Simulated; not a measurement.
Input of a run:

The input input.yaml:

```yaml
crystal:
  lattice:
    - [-2.5495, 2.5495, 2.12]
    - [2.5495, -2.5495, 2.12]
    - [2.5495, 2.5495, -2.12]
  atoms:
    - { symbol: Fe, position: [0.667, 0.833, 0.5], spin: 3.0 }
    - { symbol: Fe, position: [0.833, 0.333, 0.166], spin: 3.0 }
    - { symbol: Fe, position: [0.333, 0.167, 0.5], spin: 3.0 }
    - { symbol: Fe, position: [0.167, 0.667, 0.834], spin: 3.0 }
    - { symbol: B, position: [0.25, 0.25, 0.0] }
    - { symbol: B, position: [0.75, 0.75, 0.0] }
hamiltonian:
  xc: pbesol
  pseudopotentials: { kind: paw }
magnetization:
  spin_polarized: true
kpoints:
  mp_grid: { grid: [8, 8, 8] }
scf:
  occupations: { method: fermi_dirac, width: 0.05 }
output:
  forces: true
  stress: true
  eigenvalues: true
  write_density: true
  write_potential: true
  elf: true
  volumetric_format: npy
```

Potentials or basis: built-in PAW.

Command:

```console
$ dft run input.yaml --threads 2 --pin off --max-ram 5632MiB --backend cpu --events-out ev --progress --plain --runs-dir out
```

Q: What does it give for the band gap on the k mesh?

A: None (metal or under the smearing width).

Q: Estimate the net moment.

A: 7.38 μB per cell.

Q: Predict the pressure.

A: -14.3 GPa.

Q: Estimate the absolute moment.

A: 8.20 μB per cell.

Stress tensor (GPa, compression positive):
```
-15.19   0.00   0.00
  0.00 -15.19   0.00
  0.00   0.00 -12.61
```

Caveat: the PAW data sets come from PBE, with cores solved anew for the run's functional, which leaves a small shift of forces and pressure.

The PBEsol single point behind this (6 atoms in its input) took 9.8 s on 2 threads of Intel Xeon 6975P-C (Granite Rapids), with a peak memory of 0.63 GiB. The host was shared, so the time is rough. The program was a development build.
